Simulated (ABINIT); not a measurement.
# GaP (R-3m) in ABINIT: reference runs

How does GaP come out in PBE? The cell is run as given and disturbed.

Everything below comes from runs of ABINIT 10.8.3 (patched build). Logs are shortened: lines on timing, memory, paths and dates and some standing lists are left out, and cuts for length are marked. The log counts tension as positive stress, the text compression.

## 1. The structure

Symmetry: R-3m, No. 166, trigonal system. Conventional cell: a = 3.886 Å, b = 3.886 Å, c = 19.292 Å, α = 90.00°, β = 90.00°, γ = 120.00°. Ga (site symmetry 3m) is surrounded by 3 P at 2.40 Å and 1 Ga at 2.49 Å. P (site symmetry 3m) is surrounded by 1 P at 2.21 Å and 3 Ga at 2.40 Å.

Measurements of this composition are mostly on another form, of space group No. 216.

## 2. Single point, PBE

The input, run.abi:

```
# Pseudopotentials
pp_dirpath "./"
pseudos "Ga.GGA_PBE-JTH.xml, P.GGA_PBE-JTH.xml"

# Structure
acell 12.8708332847 12.8708332847 12.8708332846
rprim
     0.2852780746     0.1647053732     0.9441867189
    -0.2852780746     0.1647053732     0.9441867189
     0.0000000000    -0.3294107463     0.9441867189
ntypat 2
znucl 31 15
natom 4
typat 1 1 2 2
xcart
     0.0000000000     0.0000000000    20.5848742378
     0.0000000000     0.0000000000    15.8725353094
     0.0000000000     0.0000000000    34.3651552706
     0.0000000000     0.0000000000     2.0922542765

# Plane-wave basis
ecut 20.0
pawecutdg 40.0

# k points
kptopt 1
ngkpt 8 8 8
nshiftk 1
shiftk 0.0 0.0 0.0

# Exchange and correlation
ixc 11

# Bands and occupations
nband 22
occopt 3
tsmear 0.05 eV

# SCF cycle
nstep 100
tolvrs 1.0e-9

# Output
iomode 3
prtwf 0
prteig 0
prtebands 0
enunit 1
prtden 1
prtvha 1
prtvclmb 1
prtpot 1
```

Potentials or basis: JTH PAW PBE v2.0.

Command:

```bash
$ abinit run.abi > log 2>&1
```

run.abo:

```text
.Version 10.8.3 of ABINIT
 Symmetries : space group R-3 m (#166); Bravais hR (rhombohedral)
================================================================================
 Values of the parameters that define the memory need of the present run
     intxc =       0    ionmov =       0      iscf =      17    lmnmax =      18
     lnmax =       6     mgfft =      54  mpssoang =       3    mqgrid =    3001
     natom =       4  nloc_mem =       2    nspden =       1   nspinor =       1
    nsppol =       1      nsym =      12    n1xccc =       1    ntypat =       2
    occopt =       3   xclevel =       2
       mpw =        2448          nfft =      157464          nkpt =          65
 PAW method is used; the additional fine FFT grid is defined by:
   mgfftf=        75    nfftf =    421875
================================================================================
================================================================================

--------------------------------------------------------------------------------
------------- Echo of variables that govern the present computation ------------
--------------------------------------------------------------------------------
 -outvars: echo values of preprocessed input variables --------
            acell      1.2870833285E+01  1.2870833285E+01  1.2870833285E+01 Bohr
              amu      6.97230000E+01  3.09737620E+01
             ecut      2.00000000E+01 Hartree
           enunit           1
                       outvar_i_n : Printing only first  50 k-points.
              ixc          11
                       outvar_i_n : Printing only first  50 k-points.
         kptrlatt        8    0    0      0    8    0      0    0    8
          kptrlen      5.87482646E+01
            natom           4
            nband          22
            ngfft          54      54      54
          ngfftdg          75      75      75
             nkpt          65
            nstep         100
             nsym          12
           ntypat           2
                       prtocc : prtvol=0, do not print more k-points.
           occopt           3
        pawecutdg      4.00000000E+01 Hartree
         pawxcdev           0
        prtebands           0
           prteig           0
           prtpot           1
         prtvclmb           1
           prtvha           1
            prtwf           0
            rprim      2.8527807460E-01  1.6470537320E-01  9.4418671890E-01
                      -2.8527807460E-01  1.6470537320E-01  9.4418671890E-01
                       0.0000000000E+00 -3.2941074630E-01  9.4418671890E-01
          spgroup         166
           tolvrs      1.00000000E-09
           tsmear      1.83746611E-03 Hartree
            typat      1  1  2  2
           useylm           1
                       outvars : Printing only first  50 k-points.
           xangst     -9.3863134304E-18  4.5144339852E-11  1.0893046329E+01
                       5.4281679113E-17 -4.5144362488E-11  8.3993839593E+00
                       3.4631498046E-16  3.0917538779E-10  1.8185257006E+01
                       7.0203649339E-18 -3.0917585809E-10  1.1071732818E+00
            xcart     -1.7737561715E-17  8.5310438455E-11  2.0584874238E+01
                       1.0257750718E-16 -8.5310481232E-11  1.5872535309E+01
                       6.5444046636E-16  5.8425680779E-10  3.4365155271E+01
                       1.3266567029E-17 -5.8425769654E-10  2.0922542766E+00
             xred      5.6462799997E-01  5.6462799997E-01  5.6462800013E-01
                       4.3537199997E-01  4.3537199997E-01  4.3537200012E-01
                       9.4261099999E-01  9.4261099999E-01  9.4261100014E-01
                       5.7388999952E-02  5.7388999952E-02  5.7389000107E-02
            znucl       31.00000   15.00000

================================================================================

 chkinp: Checking input parameters for consistency.

================================================================================
== DATASET  1 ==================================================================

--- !DatasetInfo
iteration_state: {dtset: 1, }
dimensions: {natom: 4, nkpt: 65, mband: 22, nsppol: 1, nspinor: 1, nspden: 1, mpw: 2448, }
cutoff_energies: {ecut:  20.0, pawecutdg:  40.0, }
electrons: {nelect:   3.60000000E+01, charge:   0.00000000E+00, occopt:   3.00000000E+00, tsmear:   1.83746611E-03, }
meta: {optdriver: 0, ionmov: 0, optcell: 0, iscf: 17, paral_kgb: 0, }
...

 Exchange-correlation functional for the present dataset will be:
  GGA: Perdew-Burke-Ernzerhof functional - ixc=11
  J.P.Perdew, K.Burke, M.Ernzerhof, PRL 77, 3865 (1996)

 Real(R)+Recip(G) space primitive vectors, cartesian coordinates (Bohr,Bohr^-1):
 R(1)=  3.6717665  2.1198954 12.1524698  G(1)=  0.1361742  0.0786202  0.0274293
[... 83 lines left out ...]
pressure_GPa:   5.3958E-02
xred      :
- [  5.6463E-01,   5.6463E-01,   5.6463E-01, Ga]
- [  4.3537E-01,   4.3537E-01,   4.3537E-01, Ga]
- [  9.4261E-01,   9.4261E-01,   9.4261E-01,  P]
- [  5.7389E-02,   5.7389E-02,   5.7389E-02,  P]
cartesian_forces: # hartree/bohr
- [  5.54226150E-19,   1.73636215E-14,  -1.16958249E-03, ]
- [ -5.54226150E-19,  -1.73636215E-14,   1.16958249E-03, ]
- [  4.53130548E-21,   1.27898327E-14,  -8.61485905E-04, ]
- [ -4.53130548E-21,  -1.27898327E-14,   8.61485905E-04, ]
force_length_stats: {min:   8.61485905E-04, max:   1.16958249E-03, mean:   1.01553420E-03, }
...

 Integrated electronic density in atomic spheres:
 ------------------------------------------------
 Atom  Sphere_radius  Integrated_density
    1        2.10359         11.06017931
    2        2.10359         11.06017931
    3        1.60765          1.55809697
    4        1.60765          1.55809697

================================================================================

 ----iterations are completed or convergence reached----

 Mean square residual over all n,k,spin=   10.729E-08; max=  93.277E-06
 reduced coordinates (array xred) for    4 atoms
       0.564627999971      0.564627999971      0.564628000127
       0.435371999967      0.435371999967      0.435372000122
       0.942610999986      0.942610999986      0.942611000142
       0.057388999952      0.057388999952      0.057389000107
 rms dE/dt=  1.2482E-02; max dE/dt=  1.4213E-02; dE/dt below (all hartree)
    1       0.014213315957      0.014213315957      0.014213315957
    2      -0.014213315957     -0.014213315957     -0.014213315957
    3       0.010469181483      0.010469181483      0.010469181483
    4      -0.010469181483     -0.010469181483     -0.010469181483

 cartesian coordinates (angstrom) at end:
    1     -0.00000000000000     0.00000000004514    10.89304632855806
    2      0.00000000000000    -0.00000000004514     8.39938395928944
    3      0.00000000000000     0.00000000030918    18.18525700603401
    4      0.00000000000000    -0.00000000030918     1.10717328181348

 cartesian forces (hartree/bohr) at end:
    1      0.00000000000000     0.00000000000002    -0.00116958249101
    2     -0.00000000000000    -0.00000000000002     0.00116958249101
    3      0.00000000000000     0.00000000000001    -0.00086148590478
    4     -0.00000000000000    -0.00000000000001     0.00086148590478
 frms,max,avg= 5.9302630E-04 1.1695825E-03   0.000E+00  0.000E+00  0.000E+00 h/b

 cartesian forces (eV/Angstrom) at end:
    1      0.00000000000000     0.00000000000089    -0.06014234981287
    2     -0.00000000000000    -0.00000000000089     0.06014234981287
    3      0.00000000000000     0.00000000000066    -0.04429938635534
    4     -0.00000000000000    -0.00000000000066     0.04429938635534
 frms,max,avg= 3.0494639E-02 6.0142350E-02   0.000E+00  0.000E+00  0.000E+00 e/A
 length scales= 12.870833284700 12.870833284700 12.870833284600 bohr
              =  6.810951654974  6.810951654974  6.810951654921 angstroms
 Fermi (or HOMO) energy (eV) =   5.50426   Average Vxc (eV)=  -9.18896
 Eigenvalues (   eV  ) for nkpt=  65  k points:
 kpt#   1, nband= 22, wtk=  0.00195, kpt=  0.0000  0.0000  0.0000 (reduced coord)
  -9.66672   -9.53992   -9.53992   -9.52612   -9.52612   -9.47632   -9.47632   -9.35536
  -9.35536   -9.34299   -8.04494   -5.33985   -2.06698    3.28634    3.28634    4.82671
   5.08012    5.08012    6.21927    6.57729    7.82694    8.75153
 prteigrs : prtvol=0 or 1, do not print more k-points.

--- !EnergyTerms
iteration_state     : {dtset: 1, }
comment             : Components of total free energy in Hartree
kinetic             :  1.48524952042158E+01
hartree             :  5.74371550770219E+01
xc                  : -7.73332468193180E+00
Ewald energy        : -9.40773965644952E+01
psp_core            :  3.05255492388990E+00
local_psp           : -1.48529112082194E+02
PAW spherical_terms :  3.46687029162035E+00
internal            : -1.71530757831873E+02
'-kT*entropy'       : -1.31220527865531E-07
total_energy        : -1.71530757963094E+02
total_energy_eV     : -4.66758970799963E+03
...

--- !EnergyTermsDC
iteration_state     : {dtset: 1, }
comment             : '"Double-counting" decomposition of free energy'
band_energy         : -7.15362711801894E+00
Ewald energy        : -9.40773965644952E+01
psp_core            :  3.05255492388990E+00
xc_dc               : -5.62784346485716E+01
PAW spherical_terms : -1.70738561907534E+01
internal            : -1.71530759597949E+02
'-kT*entropy'       : -1.31220527865531E-07
total_energy_dc     : -1.71530759729170E+02
total_energy_dc_eV  : -4.66758975605700E+03
...

--- !EnergyTermsWithPAWCore
iteration_state     : {dtset: 1, }
comment             : 'Components of total free energy, including PAW core contributions'
Total energy        : -4.57232865881031E+03
Total energy DC     : -4.57232866057639E+03
Total energy (eV)   : -1.24419401178456E+05
Total energy DC (eV): -1.24419401226513E+05
...

 Cartesian components of stress tensor (hartree/bohr^3)
  sigma(1 1)=  3.09676833E-07  sigma(3 2)= -2.74510598E-13
  sigma(2 2)=  3.09676728E-07  sigma(3 1)=  0.00000000E+00
  sigma(3 3)= -6.12137863E-06  sigma(2 1)=  0.00000000E+00

-Cartesian components of stress tensor (GPa)         [Pressure=  5.3958E-02 GPa]
- sigma(1 1)=  9.11100698E-03  sigma(3 2)= -8.07638064E-09
- sigma(2 2)=  9.11100390E-03  sigma(3 1)=  0.00000000E+00
- sigma(3 3)= -1.80097177E-01  sigma(2 1)=  0.00000000E+00

== END DATASET(S) ==============================================================
================================================================================

 -outvars: echo values of variables after computation  --------
            acell      1.2870833285E+01  1.2870833285E+01  1.2870833285E+01 Bohr
           etotal     -1.7153075973E+02
            fcart      5.5422615039E-19  1.7363621490E-14 -1.1695824910E-03
                      -5.5422615039E-19 -1.7363621490E-14  1.1695824910E-03
                       4.5313054776E-21  1.2789832743E-14 -8.6148590478E-04
                      -4.5313054776E-21 -1.2789832743E-14  8.6148590478E-04
            rprim      2.8527807460E-01  1.6470537320E-01  9.4418671890E-01
                      -2.8527807460E-01  1.6470537320E-01  9.4418671890E-01
                       0.0000000000E+00 -3.2941074630E-01  9.4418671890E-01
           strten      3.0967683296E-07  3.0967672811E-07 -6.1213786339E-06
                      -2.7451059827E-13  0.0000000000E+00  0.0000000000E+00
           xangst     -9.3863134304E-18  4.5144339852E-11  1.0893046329E+01
                       5.4281679113E-17 -4.5144362488E-11  8.3993839593E+00
                       3.4631498046E-16  3.0917538779E-10  1.8185257006E+01
                       7.0203649339E-18 -3.0917585809E-10  1.1071732818E+00
             xred      5.6462799997E-01  5.6462799997E-01  5.6462800013E-01
                       4.3537199997E-01  4.3537199997E-01  4.3537200012E-01
                       9.4261099999E-01  9.4261099999E-01  9.4261100014E-01
                       5.7388999952E-02  5.7388999952E-02  5.7389000107E-02
 Calculation completed.
```

It took 5.4 min on 1 thread of Arm Neoverse V1, shared host; peak memory 0.34 GiB.

Results:

- Free energy: -4667.5898 eV
- Pressure: 0.1 GPa
- Largest force: 0.060 eV/Å
- Band gap on the k mesh: 0.83 eV, indirect (least direct gap 1.13 eV)
- Valence electrons inside the program's atomic spheres: Ga 11.06; P 1.56

Forces on the atoms (eV/Å):
```
Ga   0.000  0.000 -0.060
Ga   0.000  0.000  0.060
P    0.000  0.000 -0.044
P    0.000  0.000  0.044
```

Stress tensor (GPa, compression positive):
```
-0.01  0.00  0.00
 0.00 -0.01  0.00
 0.00  0.00  0.18
```

A k mesh can miss the band edges.

## 3. Single point, PBE (atoms moved at random, drawn with an rms of 0.05 Å)

The input, run.abi:

```
# Pseudopotentials
pp_dirpath "./"
pseudos "Ga.GGA_PBE-JTH.xml, P.GGA_PBE-JTH.xml"

# Structure
acell 3*1.0 Angstrom
rprim
     1.9430151755     1.1218003346     6.4308101003
    -1.9430151755     1.1218003346     6.4308101003
     0.0000000000    -2.2436006692     6.4308101003
ntypat 2
znucl 31 15
natom 4
typat 1 1 2 2
xred
     0.5515690000     0.5688090000     0.5732890000
     0.4212720000     0.4265570000     0.4470930000
     0.9365920000     0.9505310000     0.9357120000
     0.0530320000     0.0604160000     0.0600000000
chkprim 0
chksymtnons 0
tolsym 1.0e-6

# Plane-wave basis
ecut 20.0
pawecutdg 40.0

# k points
kptopt 1
ngkpt 8 8 8
nshiftk 1
shiftk 0.0 0.0 0.0

# Exchange and correlation
ixc 11

# Bands and occupations
nband 22
occopt 3
tsmear 0.05 eV

# SCF cycle
nstep 100
tolvrs 1.0e-9

# Output
iomode 3
prtwf 0
prtden 0
prteig 0
prtebands 0
```

Potentials or basis: JTH PAW PBE v2.0.

Command:

```bash
$ abinit run.abi > log 2>&1
```

run.abo:

```text
.Version 10.8.3 of ABINIT
 Symmetries : space group P1 (#  1); Bravais aP (primitive triclinic)
================================================================================
 Values of the parameters that define the memory need of the present run
     intxc =       0    ionmov =       0      iscf =      17    lmnmax =      18
     lnmax =       6     mgfft =      54  mpssoang =       3    mqgrid =    3001
     natom =       4  nloc_mem =       2    nspden =       1   nspinor =       1
    nsppol =       1      nsym =       1    n1xccc =       1    ntypat =       2
    occopt =       3   xclevel =       2
       mpw =        2448          nfft =      157464          nkpt =         260
 PAW method is used; the additional fine FFT grid is defined by:
   mgfftf=        75    nfftf =    421875
================================================================================
================================================================================

--------------------------------------------------------------------------------
------------- Echo of variables that govern the present computation ------------
[... 283 lines left out ...]

 -outvars: echo values of variables after computation  --------
            acell      1.8897261259E+00  1.8897261259E+00  1.8897261259E+00 Bohr
           etotal     -1.7152864375E+02
            fcart      1.3307934663E-03  7.0103872642E-03 -1.0606259280E-02
                      -8.2410748168E-04  8.2542416022E-03  1.5841903044E-02
                      -9.7961606703E-04 -7.6293716845E-03  7.0893612672E-03
                       4.7293008236E-04 -7.6352571819E-03 -1.2325005031E-02
            rprim      1.9430151755E+00  1.1218003346E+00  6.4308101003E+00
                      -1.9430151755E+00  1.1218003346E+00  6.4308101003E+00
                       0.0000000000E+00 -2.2436006692E+00  6.4308101003E+00
           strten     -3.1072981034E-05 -3.4210442099E-05  4.4176400614E-05
                      -3.3087665297E-06  3.1399047309E-06 -3.2093199474E-06
           xangst     -3.3497581626E-02 -2.9391168767E-02  1.0891650850E+01
                      -1.0268835203E-02 -5.2003298111E-02  8.3273974767E+00
                      -2.7083688531E-02  1.7611143453E-02  1.8153115829E+01
                      -1.4347224056E-02 -7.3500357923E-03  1.1154111503E+00
             xred      5.5156900000E-01  5.6880900000E-01  5.7328900000E-01
                       4.2127200000E-01  4.2655700000E-01  4.4709300000E-01
                       9.3659200000E-01  9.5053100000E-01  9.3571200000E-01
                       5.3032000000E-02  6.0416000000E-02  6.0000000000E-02
 Calculation completed.
```

Wall time 27 min (1 thread of Arm Neoverse V1, shared host); peak memory 0.62 GiB.

Results:

| Item | Value |
| --- | --- |
| Free energy | -4667.5322 eV |
| Pressure | 0.2 GPa |
| Largest force | 0.920 eV/Å |
| Band gap on the k mesh | 0.83 eV, indirect (least direct gap 0.98 eV) |
| Valence electrons inside the program's atomic spheres | Ga 11.06, 11.07; P 1.57 |

Forces on the atoms (eV/Å):
```
Ga   0.068  0.360 -0.545
Ga  -0.042  0.424  0.815
P   -0.050 -0.392  0.365
P    0.024 -0.393 -0.634
```

A k mesh can miss the band edges.
